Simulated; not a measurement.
## EuCd₂Sb₂

The computed numbers are results of PBE, scalar-relativistic (collinear spin) in a plane-wave PAW code at 420 eV, 8×8×4 k-mesh, Gaussian smearing of 0.05 eV; PAW files: the program's generated set soft_2.

```
CELL_PARAMETERS angstrom
4.78537 0.00000 0.00000
-2.39269 4.14425 0.00000
0.00000 0.00000 7.65053
ATOMIC_POSITIONS crystal
Cd 0.66667 0.33333 0.36419
Cd 0.33333 0.66667 0.63581
Eu 0.00000 0.00000 0.00000
Sb 0.66667 0.33333 0.75761
Sb 0.33333 0.66667 0.24239
```

The chain of runs began from a structure of the Materials Project database, expanded in volume; all values here are this work's own. Such entries can be computed or ordered models and not known phases.

Magnetic state: ferromagnetic, site spin moments Eu 6.86 μB.

Cell and atoms are those of this level's equilibrium.

The cell has space group P-3m1 (read at 0.01 Å). In it the stress is 0.00, 0.00, -0.02, 0.00, 0.00, 0.00 GPa and the largest force component 0.003 eV/Å. Each change below starts from this cell, without further relaxation. Stress is in GPa, positive in compression, in the order xx, yy, zz, yz, xz, xy; energies are counted from the cell above and are free energies with the smearing's entropy, which match forces and stress in a metal.

What happens when atom 1 (Cd) is moved by 0.05 Å along y?

The energy changes by 4.0 meV per cell, and the force on it along the shift is -0.155 eV/Å (−F/u = 3.11 eV/Å²). Stress: 0.18, -0.14, -0.01, -0.12, 0.00, 0.00.
```
atom  Fx (eV/Å)      Fy      Fz
 Cd1      0.000  -0.155   0.009
 Cd2      0.000   0.017  -0.002
 Eu3      0.000   0.005   0.000
 Sb4      0.000  -0.010   0.000
 Sb5      0.000   0.143  -0.007
```
In a harmonic crystal the energy would rise by −½F·u = ½ × 3.11 × 0.05² eV = 3.9 meV, which matches.

What happens when atom 4 (Sb) is moved by 0.12 Å along y?

The energy changes by 29.8 meV per cell, and the force on it along the shift is -0.488 eV/Å (−F/u = 4.07 eV/Å²). Stress: 0.33, -0.06, 0.05, 0.05, 0.00, 0.00.
```tsv
atom	Fx (eV/Å)	Fy	Fz
Cd1	0.000	-0.023	0.008
Cd2	0.000	0.314	-0.035
Eu3	0.000	0.154	0.026
Sb4	0.000	-0.488	0.004
Sb5	0.000	0.042	-0.003
```
In a harmonic crystal the energy would rise by −½F·u = ½ × 4.07 × 0.12² eV = 29.3 meV, which matches.

What stress follows from an engineering strain of 2 % in zz, atoms carried along?

-0.43, -0.43, -1.35, 0.00, 0.00, 0.00 GPa; the energy changes by 13.3 meV per cell.
```
atom  Fx (eV/Å)     Fy      Fz
 Cd1      0.000  0.000   0.050
 Cd2      0.000  0.000  -0.050
 Eu3      0.000  0.000   0.000
 Sb4      0.000  0.000  -0.096
 Sb5      0.000  0.000   0.096
```
The change of the stress over the strain gives a clamped-atom stiffness of about 67 GPa for this component, a secant value that lies under the elastic constant in tension and over it in compression, by several per cent for each per cent of strain.
In a harmonic crystal the energy would rise by V(½Cε² − σ₀ε), with σ₀ the stress of the unstrained cell, = 12.9 meV, which matches.

What stress follows from an engineering strain of 1 % in xy, atoms carried along?

0.01, 0.01, -0.02, 0.00, 0.10, -0.29 GPa; the energy changes by 1.4 meV per cell.
| atom | Fx (eV/Å) | Fy | Fz |
| --- | --- | --- | --- |
| Cd1 | 0.032 | -0.001 | 0.003 |
| Cd2 | -0.032 | 0.001 | -0.003 |
| Eu3 | 0.000 | 0.000 | 0.000 |
| Sb4 | 0.020 | -0.001 | 0.001 |
| Sb5 | -0.020 | 0.001 | -0.001 |
The change of the stress over the strain gives a clamped-atom stiffness of about 29 GPa for this component.
In a harmonic crystal the energy would rise by V(½Cε² − σ₀ε), with σ₀ the stress of the unstrained cell, = 1.4 meV, which matches.

Without a U the 4f levels of Eu lie too near the Fermi level, so their share of the states there, and what hangs on it, is overstated. These numbers lack spin–orbit coupling. The run wasn't fully tested for a lower electronic state. Site moments are of spin, integrated over atomic spheres.

The force patterns fit a Zintl picture of a covalently bonded Cd–Sb slab held together by more ionic contacts to Eu. When Cd moves in the plane, nearly all the reaction falls on the Sb to which it has three slanted bonds (0.143 eV/Å). The Sb directly along c barely responds, since that bond is bent and not stretched. Sb has the larger restoring constant, 4.07 against 3.11 eV/Å², chiefly because it also pulls on Eu, whereas Cd hardly does.

Under tension along c, the forces on Cd and Sb point towards the middle of the slab. Relaxation would therefore thin the slab and shift part of the strain into the Eu–Sb spacing, bringing the stiffness below the clamped 67 GPa. The Eu spin moment is close to that of a half-filled 4f shell, as expected for divalent Eu. With only the ferromagnetic arrangement computed, the results don't bear on the antiferromagnetic order known for this compound at low temperature.

Time and hardware: 5 timed runs behind this (inputs of 5 atoms) took 17 to 66 s of wall time each (median 43 s), on 4 threads of Arm Neoverse V2. Launch command: `dft run input.yaml --threads 4 --pin off --max-ram 7168MiB --backend cpu --events-out ev --progress --plain --runs-dir out`. The hosts were shared, and the program was a development build.
